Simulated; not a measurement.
TaRu: a phonon run with k mesh 5×5×4

Level of theory: DFT PBEsol, scalar-relativistic, plane waves, PAW.

Launched with:
```bash
dft run input.yaml --threads 1 --pin off --max-ram 3072MiB --backend cpu --events-out ev --progress --plain --runs-dir out
```

Input (bare energies are in eV):
```yaml
crystal:
  lattice:
    - [3.0280813936, 0.0, 0.0]
    - [0.0, 3.0280813936, 0.0]
    - [0.0, 0.0, 3.3815681473]
  atoms:
    - { symbol: Ta, position: [0.5, 0.5, 0.5] }
    - { symbol: Ru, position: [0.0, 0.0, 0.0] }
basis:
  ecutwfc: 420
kpoints:
  mp_grid: { grid: [5, 5, 4] }
hamiltonian:
  xc: pbesol
scf:
  occupations: { method: fermi_dirac, width: 0.15 }
output:
  eigenvalues: true
phonons:
  method: dfpt
```

From the output:
```
--- Phonons (Γ-DFPT): 4 representative perturbations + reference, on 27 of 100 k-points (Σ response iterations 14) ---
  k mesh reduced under 8 symmetry operations, with k and −k counted as one. Each operation leaves every solved displacement unchanged or reverses it
  ASR residual: 1.603e-3 → 0.000e0 eV/Å²; symmetrization residual: 3.950e-5 eV/Å²
  ASR residual per site (eV/Å²): 8.98e-4 1.60e-3
  Γ frequencies (cm⁻¹): 0.00 0.00 0.00 146.53 146.53 173.29
  non-analytic LO–TO correction: not included (Born effective charges unavailable; polar crystals: no LO–TO splitting at Γ)
```

It took 4.6 s on 1 thread of Intel(R) Xeon(R) 6975P-C (Granite Rapids), with other jobs on the host, peak memory 0.45 GiB.

Beside the reference run (Settings: 420 eV plane-wave cutoff, Γ-centred 14×14×12 mesh, Fermi-Dirac smearing of 0.15 eV. No spin polarisation. Phonons by linear response, acoustic sum rule imposed.), the optical modes at Γ (cm⁻¹, by rank, no LO field; i marks imaginary):
```json
{"setting": "reference run", "mode 1": "151", "mode 2": "154", "mode 3": "154"}
{"setting": "k mesh 5×5×4", "mode 1": "147", "mode 2": "147", "mode 3": "173"}
```

In a metal, frequencies and elastic constants depend on the k mesh and the smearing, soft modes and shear constants most. Spin–orbit coupling is left out, which can shift energies with elements as heavy as these.